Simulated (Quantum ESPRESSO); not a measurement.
The system is NiPt.

```xyz
2
Lattice="2.7099 0.0000 0.0000 0.0000 2.7099 0.0000 0.0000 0.0000 3.5783" Properties=species:S:1:pos:R:3 pbc="T T T"
Pt    0.0000    0.0000    0.0000
Ni    1.3550    1.3550    1.7892
```

The cell comes from a database or a generator and needn't be the stable form of this composition.

- Program: Quantum ESPRESSO 7.5
- Task: relaxation of cell and atoms
- Functional: PBEsol
- Dispersion: D3
- Potentials or basis: GBRV 1.5 PBEsol
- Cutoff: 612 eV
- Density cutoff: 4898 eV
- k mesh: 7 × 7 × 6
- Occupations: fermi-dirac, width 0.05 eV
- Spin: collinear spin, ferromagnetic start
- Starting moments: [0.0, 1.0] μB

At the start: pressure -10.0 GPa; volume 13.14 Å³/atom.

Where does the relaxation end?

Over 27 steps the energy falls by 19.0 meV/atom and the volume is 12.60 Å³/atom (-4.1 %); space group P4/mmm (No. 123, to 0.05 Å); moment 1.01 μB per cell.

Step by step:
| step | energy change (eV) | largest force (eV/Å) | pressure (GPa) | volume (Å³) |
| --- | --- | --- | --- | --- |
| 1 | 0.0000 | 0.0000 | -9.97 | 26.28 |
| 2 | -0.0171 | 0.0000 | -7.33 | 25.96 |
| 3 | -0.0333 | 0.0000 | -2.34 | 25.41 |
| 4 | -0.0303 | 0.0000 | 3.95 | 24.82 |
| 5 | -0.0311 | 0.0000 | 3.63 | 24.85 |
| 6 | -0.0325 | 0.0000 | 2.98 | 24.90 |
| 7 | -0.0341 | 0.0000 | 2.19 | 24.98 |
| 8 | -0.0355 | 0.0000 | 1.21 | 25.07 |
| 9 | -0.0365 | 0.0000 | 0.16 | 25.17 |
| 10 | -0.0369 | 0.0000 | -0.79 | 25.27 |
| 11 | -0.0369 | 0.0000 | -0.75 | 25.27 |
| 12 | -0.0370 | 0.0000 | -0.75 | 25.26 |
| 13 | -0.0370 | 0.0000 | -0.70 | 25.26 |
| 14 | -0.0371 | 0.0000 | -0.64 | 25.25 |
| 15 | -0.0371 | 0.0000 | -0.57 | 25.25 |
| 16 | -0.0371 | 0.0000 | -0.49 | 25.24 |
| 17 | -0.0372 | 0.0000 | -0.39 | 25.23 |
| 18 | -0.0373 | 0.0000 | -0.30 | 25.22 |
| 19 | -0.0373 | 0.0000 | -0.15 | 25.21 |
| 20 | -0.0373 | 0.0000 | 0.00 | 25.20 |
| 21 | -0.0374 | 0.0000 | 0.11 | 25.18 |
| 22 | -0.0375 | 0.0000 | 0.23 | 25.17 |
| 23 | -0.0375 | 0.0000 | 0.32 | 25.16 |
| 24 | -0.0376 | 0.0000 | 0.38 | 25.16 |
| 25 | -0.0377 | 0.0000 | 0.40 | 25.16 |
| 26 | -0.0379 | 0.0000 | 0.29 | 25.18 |
| 27 | -0.0380 | 0.0000 | 0.09 | 25.20 |

Final structure:
```
CELL_PARAMETERS angstrom
2.64914 0.00000 0.00000
0.00000 2.64914 0.00000
0.00000 0.00000 3.59035
ATOMIC_POSITIONS crystal
Pt 0.00000 0.00000 0.00000
Ni 0.50000 0.50000 0.50000
```

Caveat: the k mesh is coarse; pairwise dispersion overbinds metals, which lowers pressure and volume.

The PBEsol+D3 cell relaxation behind this (2 atoms in its input) took 10 min of wall time on 2 MPI ranks of Arm Neoverse V2. The host was shared, so the time is rough.
